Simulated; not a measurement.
A calculation with the unnamed code. Plane-wave DFT: an element X is put into a periodic supercell of the crystal below and the atoms relax. X is one of the candidates, and is told by the neutral defect's formation energy over the elements (uncorrected), its moments where the run had spin, and its relaxed neighbours, eight at most.

```
cell
1.0
     2.6409    1.5247    4.3121
    -2.6409    1.5247    4.3121
     0.0000   -3.0494    4.3121
Gd Ru
2 4
Direct
  0.3757 0.3757 0.3757
  0.6256 0.6256 0.6256
  0.9982 0.9982 0.9982
  0.0013 0.0013 0.4982
  0.4982 0.0013 0.0013
  0.0013 0.4982 0.0013
```

host atoms in supercell: 24
functional: PBEsol
wave cutoff: 420 eV
k mesh: 3, 3, 3
k shift: 0, 0, 0 mesh steps
gaussian smearing: 0.05 eV
start displacement: 0.03 angstrom
electrons started on: no chosen atoms
candidate elements: H, Sc, Ti, Mn, Fe, Cu
found formation energy: -0.163 eV
found moment change of cell: 0.86 muB
found absolute moment of cell: 60.16 muB
found largest move from host sites: 0.077 angstrom
found added atom moment: 0.06 muB

```csv
supercell vector,supercell times a (host cell vectors),supercell times b (host cell vectors),supercell times c (host cell vectors)
A,-1,1,1
B,1,-1,1
C,1,1,-1
```

```json
{"change element": "X", "change kind": "on Ru", "change place a (host cell vectors)": "0.9982", "change place b (host cell vectors)": "0.9982", "change place c (host cell vectors)": "0.9982"}
```

```json
{"found neighbour element": "Ru", "found neighbour distance (angstrom)": "2.678"}
{"found neighbour element": "Ru", "found neighbour distance (angstrom)": "2.679"}
{"found neighbour element": "Ru", "found neighbour distance (angstrom)": "2.679"}
{"found neighbour element": "Ru", "found neighbour distance (angstrom)": "2.68"}
{"found neighbour element": "Ru", "found neighbour distance (angstrom)": "2.68"}
{"found neighbour element": "Ru", "found neighbour distance (angstrom)": "2.68"}
{"found neighbour element": "Gd", "found neighbour distance (angstrom)": "3.172"}
{"found neighbour element": "Gd", "found neighbour distance (angstrom)": "3.172"}
```

Question: Which element is X?

Answer: Sc.

Caveats: Gd without a U keeps its half-filled shell, but its 4f levels lie too near the Fermi level; open f or d shells may hold a state above the lowest; one random start near the defect, so other minima are possible; the supercell is small.

Wall-clock times: PBEsol single point (24 atoms), 59 s; PBEsol cell relaxation (6 atoms), 5.9 min; PBEsol relaxation (24 atoms), 7 min. They ran on 8 threads of Arm Neoverse V2. Launch command: `dft run input.yaml --threads 8 --pin off --max-ram 14336MiB --backend cpu --events-out ev --progress --plain --runs-dir out`. This isn't a like-for-like benchmark. The machines were shared, so the times are rough. The program was a development build.
